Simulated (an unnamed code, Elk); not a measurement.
**Core-level binding energy of Sr in SrGa₂**

```xyz
3
Lattice="4.3079 0.0000 0.0000 -2.1539 3.7307 0.0000 0.0000 0.0000 4.8005" Properties=species:S:1:pos:R:3 pbc="T T T"
Sr    0.0000    0.0000    0.0000
Ga    0.0000    2.4871    2.4003
Ga    2.1539    1.2436    2.4003
```

The cell is Materials Project entry mp-182, used as a structure alone.

Computed with Elk 11.2.3 (with local patches); functional PBE, scalar-relativistic. Settings: a Γ-centred 7×7×6 k mesh, Fermi–Dirac smearing of 0.082 eV, R·Kmax = 7, lmax = 8, sphere radii Sr 2.41, Ga 2.23 bohr, no spin polarisation. Methods: all-electron APW+lo with Dirac cores.

Elk's basis wasn't converged run by run.

Part or all of an electron is taken from a core state of atom 1 (Sr) and put into the lowest empty bands, so the cell stays neutral. The hole repeats at 4.3 Å and is shared by both spins, which makes its energy higher than that of a spin-polarised hole, most of all for deep s shells.

```json
{"hole": "0.50 in 3d5/2", "ground-state level below the Fermi level (eV)": "121.62", "ΔE per electron (eV)": "?", "level below the new Fermi level (eV)": "132.09", "valence charge drawn into the sphere (e)": "0.271"}
{"hole": "1.00 in 3d5/2", "ground-state level below the Fermi level (eV)": "121.62", "ΔE per electron (eV)": "132.00", "level below the new Fermi level (eV)": "142.08", "valence charge drawn into the sphere (e)": "0.615"}
{"hole": "1.00 in 3d3/2", "ground-state level below the Fermi level (eV)": "123.45", "ΔE per electron (eV)": "133.92", "level below the new Fermi level (eV)": "144.08", "valence charge drawn into the sphere (e)": "0.615"}
```

Problem. What belongs in the row "0.50 in 3d5/2", column "ΔE per electron (eV)"?

Solution. 126.90.

Problem. Which two entries should agree by Slater's transition-state argument, and do they?

Solution. The level at half a hole and the energy of the whole hole: 132.09 against 132.00 eV, a difference of 0.09 eV. The whole hole costs 10.4 eV more than the depth of the ground-state level.

Problem. What spin–orbit splitting do the two whole holes give?

Solution. 1.91 eV, against 1.83 eV between the ground-state levels.

Problem. What does the unnamed code give on PAW files with a hole dataset, in the same cell and mesh (cutoff 420 eV, files made under PBE, valence without spin)?

Solution. 3p 260.32 eV, 2p 1953.07 eV, 3d 132.26 eV. For p, d and f shells these are weighted means of the spin–orbit lines, which lie above the line of higher j. The two programs treat the hole's spin and the core's relativity in different ways, so their absolute values needn't agree.

Problem. Replace the atom by Y (the equivalent core). How alike is the screening?

Solution. The sphere gains 0.630 e over the ground state, against 0.615 e of valence charge with the whole hole.

Wall times with 3 atoms in the input: unnamed code (2 runs), 7.6 to 12 s each. They ran on one thread of Arm Neoverse V2. Each time covers all that its run computed. The hosts were shared, and the unnamed code was a development build.
